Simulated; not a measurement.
**BaZn$_{2}$P$_{2}$: do energies and stresses tell the same story?**

Theory: DFT PBE, scalar-relativistic, plane waves, PAW.

Plane waves to 420 eV, a k mesh through Γ of 12×12×12 on the computed 5-atom cell and Gaussian smearing (0.10 eV); no spin polarisation.

Relaxed cell: I4/mmm, a = 4.029 Å, b = 4.029 Å, c = 13.258 Å, α = 90.00°, β = 90.00°, γ = 90.00°, 5 atoms in the primitive cell. Whether it is the stable form of this composition wasn't checked.

Energies at zero smearing and pressures from the stress tensor, at volumes with shape and atoms relaxed:
```
V (Å³/atom) E − E(first) (meV/atom) P (GPa)
     19.583                     0.00     6.34
     20.228                   -20.47     3.88
     20.874                   -31.78     1.78
     21.520                   -35.27    -0.01
     22.165                   -32.12    -1.52
     22.811                   -23.33    -2.81
     23.672                    -4.27    -4.23
```

Check P = −dE/dV between neighbouring volumes, and get the bulk modulus from the pressures alone.

With 1 eV/Å³ = 160.2 GPa:
```csv
middle V (Å³/atom),−ΔE/ΔV (GPa),mean P (GPa)
19.906,5.080,5.107
20.551,2.806,2.830
21.197,0.867,0.886
21.842,-0.781,-0.766
22.488,-2.183,-2.166
23.241,-3.547,-3.522
```

The two differ by 0.03 GPa at most. The mean of two end pressures misses the average over a step by about ΔV² P″/12, up to 0.03 GPa here; with that taken off 0.01 GPa remains. Around V = 21.520 Å³/atom, the two neighbours give B = −V ΔP/ΔV = 21.520 × 3.30 / 1.291 = 55.1 GPa, against B0 = 54.8 GPa from the Birch–Murnaghan fit of the energies.

Wall times with 5 atoms in the input, where recorded: PBE fixed-volume relaxation (6 runs), 1.9 to 2.5 min each; PBE cell relaxation, 3.1 min; PBE single point, 3.7 min. They ran on one thread of Intel Xeon Platinum 8259CL (Skylake/Cascade Lake). Launch command: `dft run input.yaml --threads 1 --pin off --max-ram 2560MiB --backend cpu --events-out ev --progress --plain --runs-dir out`. This isn't a like-for-like benchmark. The hosts were shared, and the program was a development build.
